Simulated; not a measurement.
# PtS

```xyz
4
Lattice="3.4945 0.0000 0.0000 0.0000 3.4945 0.0000 0.0000 0.0000 6.1163" Properties=species:S:1:pos:R:3 pbc="T T T"
Pt    1.7472    0.0000    3.0581
Pt    0.0000    1.7472    0.0000
S     0.0000    0.0000    4.5872
S     0.0000    0.0000    1.5291
```

Atom numbers follow the list: Pt1, Pt2, S3, S4.

The cell is the one relaxed in the Materials Project (mp-288), not relaxed further here; entries there can be hypothetical.

Spin–orbit coupling is left out, though it moves levels of the heavy atoms by tenths of an eV or more.

Methods: DFT, r2SCAN, all-electron LAPW, scalar-relativistic; DFT, r2SCAN, PAW with the program's default frozen-core files, scalar-relativistic; DFT, r2SCAN, all-electron PAW with datasets made for the crystal, scalar-relativistic.

For LAPW: a Γ-centred 8×8×5 k mesh, Fermi–Dirac smearing of 0.01 eV, basis error target 1 meV/atom, no spin polarisation. PAW takes a cutoff of 500 eV at this cell (files made with PBE, cores remade for this functional). The crystal-made all-electron datasets (AE datasets) take a cutoff of 300 eV at this cell. The runs share mesh, smearing and spin set-up. Values come from LAPW unless marked.

No spin–orbit coupling: at heavy atoms the gradients can be off by tens of per cent for that reason.

```
Band gap                                    : 0.81 eV, direct at M (0.5, 0.5, 0)
Field gradients Vzz (crystal-made datasets) : Pt1 14.02 (η = 0.67), S3 2.53 (η = 0.00) in 10²¹ V/m²
Bader charges (from the PAW run)            : Pt1 +0.31, S3 -0.31 e
Volume per atom                             : 18.67 Å³
Pressure at this cell                       : -0.04 GPa
```

Stress xx, yy, zz (compression positive): what does the calculation give?

0.01, 0.01, -0.16 GPa.

Löwdin charges (with 0.32 e of the cell spilling out of the atomic basis, so their sizes and signs hang on that basis): what does the calculation give?

Pt1 0.31, S3 -0.15 e.

Run times: 3 timed runs behind this (inputs of 4 atoms) took 81 s to 2.1 min of wall time each, on one thread (processor not recorded). Launch command: `dft run input.yaml --threads 1 --pin off --max-ram 3072MiB --backend cpu --events-out ev --progress --plain --runs-dir out`. The program was a development build.
